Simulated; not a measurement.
A 12-atom cell of LiBH4 started from a crystallographic database with hydrogen sites as listed, relaxed with r2SCAN+rVV10. The symmetry is P6_3mc (No. 186, hexagonal); a = 4.171 Å, c = 7.085 Å in the conventional setting, 8.90 Å³ an atom. Li is surrounded by 7 H at 1.87–2.09 Å and 3 B at 2.45 Å; B is surrounded by 4 H at 1.21–1.22 Å and 3 Li at 2.45 Å; H is surrounded by 1 B at 1.21 Å and 1 Li at 1.87 Å; H is surrounded by 1 B at 1.22 Å and 2 Li at 2.09 Å.

```
Li B H
1.0
     4.17133    0.00000    0.00000
    -2.08567    3.61248    0.00000
     0.00000    0.00000    7.08512
Li B H
2 2 8
Cartesian
  0.0000 2.4083 0.8136
  2.0857 1.2042 4.3562
  0.0000 2.4083 3.8928
  2.0857 1.2042 0.3502
  0.0000 2.4083 2.6818
  2.0857 1.2042 6.2243
  0.0000 1.2649 4.3059
  3.0759 0.6324 0.7634
  0.9903 2.9800 4.3059
  2.0857 2.3476 0.7634
  -0.9903 2.9800 4.3059
  1.0954 0.6324 0.7634
```

3 runs of the program on this cell differ in the functional (and in the settings that go with it). Levels are in eV from each run's valence top; v1 is the last filled band, c1 the first empty one.

Run A, mean stress +0.5 GPa (compression positive):
```tsv
point	v5	v3	v1	c1	c2	c3
Γ	-0.13	-0.03	0.00	9.38	9.75	10.56
M	-2.21	-0.70	-0.38	8.94	9.41	10.83
K	-2.15	-1.09	-0.50	9.62	10.50	10.50
```

Run B, mean stress +0.2 GPa (compression positive):
```tsv
point	v5	v3	v1	c1	c2	c3
Γ	-0.12	-0.03	0.00	7.81	8.19	9.08
M	-2.06	-0.65	-0.35	7.36	7.85	9.32
K	-2.00	-1.00	-0.48	8.03	8.91	8.91
```

Run C, mean stress 0.0 GPa (compression positive):
```tsv
point	v5	v3	v1	c1	c2	c3
Γ	-0.15	-0.03	0.00	10.71	11.05	11.95
M	-2.32	-0.72	-0.39	10.22	10.71	12.19
K	-2.26	-1.14	-0.51	10.89	11.79	11.79
```

Question: Match the runs to r2SCAN, DDH-PBE0, PBE0.

Answer: A is PBE0, B is r2SCAN, C is DDH-PBE0. In order of the gap: r2SCAN 7.33, PBE0 8.91, DDH-PBE0 10.18 eV.

No spin polarisation and no zero-point or thermal motion.

The stress of a hybrid is loosely converged in these runs.

The meshes of the hybrids are coarse, so their gaps aren't converged to the digits shown.

Cost: 7 timed runs behind this (inputs of 12 atoms) took 6.1 to 94 s of wall time each (median 26 s), on 4 threads of Intel Xeon at 2.7 GHz. Of these: PBE band structure, 6.1 s; r2SCAN single point, 9.4 s; r2SCAN+rVV10 relaxation, 35 s; PBE0 single point, 73 s. Launch command: `dft run input.yaml --threads 4 --pin off --max-ram 7372MiB --backend cpu --events-out ev --progress --plain --runs-dir out`. The times give a sense of scale, and aren't a controlled comparison. The hosts were shared, and the program was a development build.
